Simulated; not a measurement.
Level of theory: DFT PBE, scalar-relativistic, plane waves, PAW. Settings: cutoff 420 eV, Γ-centred meshes no coarser than 0.19 Å⁻¹ for metals and 0.3 Å⁻¹ for insulators (2π included), Gaussian smearing.

Temperature and zero-point effects are left out. The comparison covers the computed candidates alone. The k mesh leaves about 4 meV/atom of noise in metals. Spin–orbit coupling is left out. No run is spin-polarised.

Problem. Which of these relaxed structures of RbTe is the lowest in energy?
A. Space group P-62m (No. 189), hexagonal, a = 10.108 Å, c = 6.673 Å. Rb on Wyckoff site f (3 atoms of the primitive cell) has 6 Te at 3.77–3.82 Å; Rb on Wyckoff site g (3 atoms of the primitive cell) is coordinated by 6 Te at 3.72–3.77 Å; Te on Wyckoff site e (2 atoms of the primitive cell) is coordinated by 1 Te at 2.82 Å; around Te on Wyckoff site h (4 atoms of the primitive cell) lie 1 Te at 2.84 Å.
B. Space group Pm-3m (No. 221), cubic, a = 4.363 Å. Around Rb lie 8 Te at 3.78 Å and 6 Rb at 4.36 Å; Te is coordinated by 8 Rb at 3.78 Å and 6 Te at 4.36 Å.
C. Space group R-3m (No. 166), trigonal, a = 4.190 Å, c = 16.609 Å. Rb is coordinated by 6 Te at 3.68 Å and 6 Rb at 4.19 Å; Te is coordinated by 6 Rb at 3.68 Å and 6 Te at 4.19 Å.
D. Space group Pbam (No. 55), orthorhombic, a = 5.973 Å, b = 11.277 Å, c = 4.946 Å. Rb is coordinated by 1 Rb at 3.70 Å, 8 Te at 3.73–4.07 Å and 2 Rb at 3.97 Å; Te has 1 Te at 2.86 Å.

Solution. A. The P-62m (No. 189) one; the nearest of the others lies 25 meV/atom higher.

Time and hardware: 7 of the runs behind this (PBE cell relaxation; inputs of 2 to 12 atoms) took 57 s to 12 min of wall time each (median 2.8 min), on 1 to 4 threads of various Arm Neoverse and Intel Xeon processors (where recorded). Launch command of the longest: `dft run input.yaml --threads 1 --pin off --max-ram 2560MiB --backend cpu --events-out ev --progress --plain --runs-dir out`. Some hosts were shared, and the program was a development build.
